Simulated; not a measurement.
ZnNi, 2 atoms in the cell. Symmetry: P4/mmm, No. 123, tetragonal system. The conventional cell has a = 2.754 Å, b = 2.754 Å, c = 3.214 Å, α = 90.00°, β = 90.00°, γ = 90.00°. Zn (site symmetry 4/mmm) is surrounded by 8 Ni at 2.52 Å and 4 Zn at 2.75 Å. Ni (site symmetry 4/mmm) has 8 Zn at 2.52 Å and 4 Ni at 2.75 Å as nearest neighbours. 

* Program: an electronic-structure code
* Task: single point
* Functional: PBE
* Potentials or basis: built-in PAW
* Cutoff: 420 eV (not typed: the program's choice for these potentials)
* k mesh: 10 × 10 × 8
* Occupations: fermi-dirac, width 0.05 eV
* Spin: collinear spin, random start
* Starting moments: [0.0, 1.06] μB

Potentials or basis: built-in PAW.

Run with:

```bash
$ dft run input.yaml --threads 2 --pin off --max-ram 5632MiB --backend cpu --events-out ev --progress --plain --runs-dir out
```

Hardware: 2 threads of Arm Neoverse V1, on a shared host.

Estimate the wall time of this run.

Run time: 6.1 s on 2 threads of Arm Neoverse V1, with other jobs on the host, peak memory 0.39 GiB. Counts: scf iterations 12, plane waves 495, k points 105, bands 20.
